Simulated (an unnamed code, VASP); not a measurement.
**Two plane-wave programs on TaN**

Contents of INCAR:

```
SYSTEM = TaN
PREC     = Accurate       ! precision mode
ENCUT    = 520            ! plane-wave cutoff, eV
EDIFF    = 1E-6           ! SCF threshold, eV
ISMEAR   = 0              ! smearing method
SIGMA    = 0.15           ! smearing width, eV
LREAL    = .False.        ! projectors in reciprocal space
LASPH    = .True.         ! aspherical terms in the spheres
NELM     = 100            ! most SCF steps
ALGO     = Normal         ! electronic algorithm
ISIF     = 2              ! what is computed and relaxed
LWAVE    = .False.        ! write WAVECAR
LCHARG   = .True.         ! write CHGCAR
GGA      = PS             ! functional
LELF     = .True.         ! ELF
LVHAR    = .True.       
NBANDS   = 24             ! bands
```

KPOINTS

```
Automatic mesh
0
Gamma
  14 14 10
  0 0 0
```

POSCAR

```
TaN
1.0
    0.0000000000     -2.1874436362     -2.1874436362
    0.0000000000      2.1874436362     -2.1874436362
    4.3748872723      0.0000000000      0.0000000000
Ta N
2 2
Direct
    0.5000000000      0.5000000000      0.0000000000
    0.0000000000      0.0000000000      0.5000000000
    0.5000000000      0.5000000000      0.5000000000
    0.0000000000      0.0000000000      0.0000000000
```

Input for the unnamed code:

```yaml
crystal:
  lattice:
    - [0.0, -2.1874436362, -2.1874436362]
    - [0.0, 2.1874436362, -2.1874436362]
    - [4.3748872723, 0.0, 0.0]
  atoms:
    - { symbol: Ta, position: [0.5, 0.5, 0.0] }
    - { symbol: Ta, position: [0.0, 0.0, 0.5] }
    - { symbol: "N", position: [0.5, 0.5, 0.5] }
    - { symbol: "N", position: [0.0, 0.0, 0.0] }
basis:
  ecutwfc: 520.0
kpoints:
  mp_grid: { grid: [14, 14, 10] }
hamiltonian:
  xc: pbesol
  pseudopotentials: { kind: paw, paw: { folder: soft_1 } }
scf:
  occupations: { method: gaussian, width: 0.15 }
output:
  forces: true
  stress: true
  eigenvalues: true
  write_density: true
  write_potential: true
  elf: true
  volumetric_format: npy
```

Alike in both runs: task single point; functional PBEsol; k mesh 14 × 14 × 10; occupations gaussian, width 0.15 eV; no spin polarisation.

```csv
,VASP,unnamed code
version,VASP 6.6.1,unnamed code
potentials or method,"VASP PAW PBE potentials, release 64 (Ta_pv, N)","scalar-relativistic, plane waves, PAW"
plane-wave cutoff (eV),520,520
valence electrons in the cell,32,36
```

|  | VASP | unnamed code | unnamed code less VASP |
| --- | --- | --- | --- |
| gap on the k mesh at the Fermi level (eV) | none | none | - |
| pressure (GPa) | 1.2 | 0.0 | -1.24 |

A gap of «none» marks a metal or a gap that the smearing closes. The two sets of potentials don't hold the same shells in valence. The unnamed code warned: «pseudo_functional_mismatch».

Caveats: the PAW data sets were made with another functional, which shifts forces and pressure a little (VASP); the run breaks the cell's symmetry a little (VASP). Spin-orbit coupling is left out, which matters for the levels of Ta.

How long it took:

- unnamed code: 19 s of wall time on 2 threads of an Intel Xeon at 2.5 GHz (Skylake/Cascade Lake), started by `dft run input.yaml --threads 2 --pin off --max-ram 4096MiB --backend cpu --events-out ev --progress --plain --runs-dir out`.

Each time is that of a single run on a host shared with other jobs, which can slow it. A run may also have computed things that aren't shown. The unnamed code was a development build. These times show the scale of the cost.
